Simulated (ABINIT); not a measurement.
Crystal: BiO.

```xyz
2
Lattice="1.9999 1.1546 3.1223 -1.9999 1.1546 3.1223 0.0000 -2.3093 3.1223" Properties=species:S:1:pos:R:3 pbc="T T T"
Bi    0.0000    0.0000    0.0681
O     0.0000    0.0000    2.5078
```

The cell comes from a database or a generator and needn't be the stable form of this composition.

Base run:

| Property | Result |
| --- | --- |
| Program | ABINIT 10.8.3 (patched build) |
| Functional | AM05 |
| Potentials or basis | JTH PAW PBE v2.0 |
| Cutoff | 762 eV |
| k mesh | 8 × 8 × 8 |
| Occupations | fermi-dirac, width 0.05 eV |
| Spin | no spin polarisation |

Its results: band gap on the k mesh none (metal or under the smearing width); pressure -2.9 GPa; largest force 0.030 eV/Å.

Task: After a change of settings the same cell gave: band gap on the k mesh none (metal or under the smearing width); pressure -5.4 GPa; largest force 0.045 eV/Å. Which change was it?
A. functional from AM05 to LDA
B. functional from AM05 to BLYP
C. functional from AM05 to revPBE
D. functional from AM05 to PBEsol

Result: A.

LDA binds more tightly than AM05, so the same cell stands under less pressure.

Caveats: the PAW data sets were made with another functional, which shifts forces and pressure a little; spin-orbit coupling is left out, which moves the levels of the heavy elements; an odd number of electrons without spin polarisation forces a metal; a magnetic or distorted state may lie lower.

Runs at the PBE level aren't shown here.

Run times: 10 timed runs behind this (inputs of 2 atoms) took 1.7 to 6.7 min of wall time each (median 1.9 min), on one thread of Arm Neoverse V1. Of these: revPBE single point, 1.7 min; LDA single point, 1.7 min; BLYP single point, 1.8 min; PBEsol single point, 1.9 min; AM05 single point, 2 min. Launch command: `abinit run.abi > log 2>&1`. Each time covers all that its run computed. The hosts were shared with other jobs, which can slow a run.
